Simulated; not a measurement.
**HgI₂: relaxation**

Launch command:

```bash
dft run input.yaml --threads 2 --pin off --max-ram 3584MiB --backend cpu --events-out ev --progress --plain --runs-dir out
```

Input:

```yaml
crystal:
  lattice:
    - [4.400725, 0.0, 0.0]
    - [0.0, 4.400725, 0.0]
    - [0.0, 0.0, 12.484039]
  atoms:
    - { symbol: Hg, position: [0.0, 0.0, 0.0] }
    - { symbol: Hg, position: [0.5, 0.5, 0.5] }
    - { symbol: I, position: [0.0, 0.5, 0.136] }
    - { symbol: I, position: [0.0, 0.5, 0.636] }
    - { symbol: I, position: [0.5, 0.0, 0.364] }
    - { symbol: I, position: [0.5, 0.0, 0.864] }
  symmetry: { tolerance: 0.0003 }
kpoints:
  mp_grid: { grid: [6, 6, 2], shift: [0, 0, 0] }
magnetization:
  spin_polarized: false
scf:
  occupations: { method: gaussian, width: 0.0402 }
  lower_state_search: "off"
hamiltonian:
  pseudopotentials: { kind: paw }
  xc: r2scan
basis:
  ecutwfc: 500
  fft_grid_basis: typed
relax:
  max_steps: 40
  cell: { p_target: 0.0 }
output:
  forces: true
  stress: true
  eigenvalues: true
  bader: true
  populations: true
  elf: true
  write_potential: true
  volumetric_format: npy
  dos:
    e_range: [-12, 8]
    de: 0.05
    projected: { site_lists: { Hg: [Hg], I: [I] } }
  write_density: true
checkpoint:
  read: saved_state
```

Origin of the cell: a database entry, scaled a little.

The saved state is a converged single point of the same cell.

Steps («new basis» is an SCF on plane waves selected anew at the same cell):

```csv
step,ΔF (meV/atom),max force component (eV/Å),P (GPa),volume (Å³),SCF iterations,step was
1,0.0,0.386,1.85,241.77,5,accepted
2,-10.1,0.213,-0.49,253.90,6,accepted
3,-13.2,0.000,-0.09,257.92,6,accepted
4,-13.4,0.004,-0.01,256.59,6,accepted
5,-13.6,0.002,0.00,256.96,6,accepted
6,-13.6,0.000,0.00,257.33,8,accepted
7,-14.1,0.000,0.01,257.33,7,new basis
```

Step 1, with forces in eV/Å:

```xyz
6
Lattice="4.401 0.000 0.000 0.000 4.401 0.000 0.000 0.000 12.484" Properties=species:S:1:pos:R:3:forces:R:3 pbc="T T T" step=1
Hg    0.000    0.000    0.000    0.000    0.000    0.000
Hg    2.200    2.200    6.242    0.000    0.000    0.000
I     0.000    2.200    1.698    0.000    0.000    0.386
I     0.000    2.200    7.940    0.000    0.000    0.386
I     2.200    0.000    4.544    0.000    0.000   -0.386
I     2.200    0.000   10.786    0.000    0.000   -0.386
```

Step 2, with forces in eV/Å:

```xyz
6
Lattice="4.472 0.000 0.000 0.000 4.472 0.000 0.000 0.000 12.694" Properties=species:S:1:pos:R:3:forces:R:3 pbc="T T T" step=2
Hg    0.000    0.000    0.000    0.000    0.000    0.000
Hg    2.236    2.236    6.347    0.000    0.000    0.000
I     0.000    2.236    1.785    0.000    0.000   -0.213
I     0.000    2.236    8.133    0.000    0.000   -0.213
I     2.236    0.000    4.562    0.000    0.000    0.213
I     2.236    0.000   10.909    0.000    0.000    0.213
```

Step 7, with forces in eV/Å:

```xyz
6
Lattice="4.451 0.000 0.000 0.000 4.451 0.000 0.000 0.000 12.989" Properties=species:S:1:pos:R:3:forces:R:3 pbc="T T T" step=7
Hg    0.000    0.000    0.000    0.000    0.000    0.000
Hg    2.225    2.225    6.495    0.000    0.000    0.000
I     0.000    2.225    1.757    0.000    0.000    0.000
I     0.000    2.225    8.252    0.000    0.000    0.000
I     2.225    0.000    4.737    0.000    0.000    0.000
I     2.225    0.000   11.232    0.000    0.000    0.000
```

- Free energy lowered by: 14.1 meV/atom
- Volume change: 6.44 %
- Final pressure: 0.01 GPa
- Relaxation steps listed: 7

Caveats: no spin-orbit coupling, though heavy elements are present; the relaxation held the start's symmetry, so the end may be a saddle point.

It ran for 2.9 min on 2 threads of Arm Neoverse V2, with other jobs on the host, peak memory 1.2 GiB, from a saved density.
